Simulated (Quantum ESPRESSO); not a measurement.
Crystal: ZrO2.

```
CELL_PARAMETERS angstrom
5.14870 0.00000 0.00000
0.00000 5.20230 0.00000
-0.84776 0.00000 5.25516
ATOMIC_POSITIONS crystal
Zr 0.27620 0.46030 0.70900
Zr 0.72380 0.96030 0.79100
Zr 0.72380 0.53970 0.29100
Zr 0.27620 0.03970 0.20900
O 0.06940 0.16850 0.84630
O 0.93060 0.66850 0.65370
O 0.93060 0.83150 0.15370
O 0.06940 0.33150 0.34630
O 0.44900 0.74410 0.97920
O 0.55100 0.24410 0.52080
O 0.55100 0.25590 0.02080
O 0.44900 0.75590 0.47920
```

Base run:

```yaml
Program: Quantum ESPRESSO 7.5
Functional: rev-vdW-DF2
Potentials_or_basis: PseudoDojo 0.4.1 SR PBE standard
Cutoff: 1143 eV
Density_cutoff: 4572 eV
k_mesh: 4 × 4 × 4
Occupations: fermi-dirac, width 0.05 eV
Spin: no spin polarisation
```

Its results: band gap on the k mesh 3.64 eV, indirect (least direct gap 3.72 eV); pressure 2.1 GPa; largest force 0.143 eV/Å.

Task: The run is repeated on the same cell with these changes: functional from rev-vdW-DF2 to vdW-DF-C09. What comes out?

Result: Band gap on the k mesh 3.63 eV, indirect (least direct gap 3.70 eV); pressure -1.4 GPa; largest force 0.153 eV/Å.

Caveats: the potentials were made for another functional, which shifts forces and pressure; some levels on the path didn't converge.

Wall times with 12 atoms in the input: rev-vdW-DF2 band structure, 37 min; vdW-DF-C09 band structure, 37 min. They ran on one thread of Arm Neoverse V1. The times give a sense of scale, and aren't a controlled comparison. The hosts were shared, so the times are rough.
